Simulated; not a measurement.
## (Zr,Hf)C on the rock salt lattice: size against composition

These are results of DFT PBE, scalar-relativistic, plane waves, PAW, not measurements. Settings: cutoff 420 eV, Γ-centred meshes spaced at most about 0.3 Å⁻¹, and about 0.25 Å⁻¹ or finer for metals (2π included), Gaussian smearing. No spin polarisation.

These are static total energies at zero pressure. Zr and Hf share one kind of site of the rock salt type, and x is the fraction of Hf on it. Each row is an ordered cell, relaxed in cell and atoms: the lowest at its x (often the only one) among those that a match of sites assigned to this type. The match can miss strongly distorted orderings, which may lie lower. The column «unlike of 12» gives the unlike atoms among the 12 nearest shared sites, averaged over those sites; it hangs on the ordering, which scatters the rows. The length a is the edge of a cube with the volume of 8 atoms.

```json
{"x": "0.000", "formula": "ZrC", "space group": "Fm-3m", "source": "COD", "atoms": "2", "unlike of 12": "0", "a (Å)": "4.709", "gap on mesh (eV)": "0"}
{"x": "0.500", "formula": "HfZrC2", "space group": "R-3m", "source": "invented", "atoms": "4", "unlike of 12": "6.0", "a (Å)": "4.680", "gap on mesh (eV)": "0"}
{"x": "0.667", "formula": "Hf2ZrC3", "space group": "P-3m1", "source": "invented", "atoms": "6", "unlike of 12": "4.0", "a (Å)": "?", "gap on mesh (eV)": "?"}
{"x": "1.000", "formula": "HfC", "space group": "Fm-3m", "source": "COD", "atoms": "2", "unlike of 12": "0", "a (Å)": "4.651", "gap on mesh (eV)": "0"}
```

Question: Estimate a at x = 0.667 by a straight line between the end members (Vegard's rule).

Answer: a = 4.709 + 0.667 × (4.651 − 4.709) = 4.670 Å. The computed value is 4.671 Å, on the line within 0.1 %. The other mixed row lies 0.0 % (x = 0.500) from it.

The open row has no gap on its mesh.

Its cell:

```
Zr Hf C
1.0
     3.30218    0.00000    0.00000
    -1.65109    2.85977    0.00000
     0.00000    0.00000    8.09187
Zr Hf C
1 2 3
Direct
  0.00000 0.00000 0.00000
  0.66667 0.33333 0.66566
  0.33333 0.66667 0.33434
  0.33333 0.66667 0.83059
  0.66667 0.33333 0.16941
  0.00000 0.00000 0.50000
```

These runs have no spin–orbit coupling, which can matter for Hf. Small ordered cells stand in for the alloy here; a random alloy differs. Some structure types and database cells were kept out of the candidates from the start, so a known form may be missing.
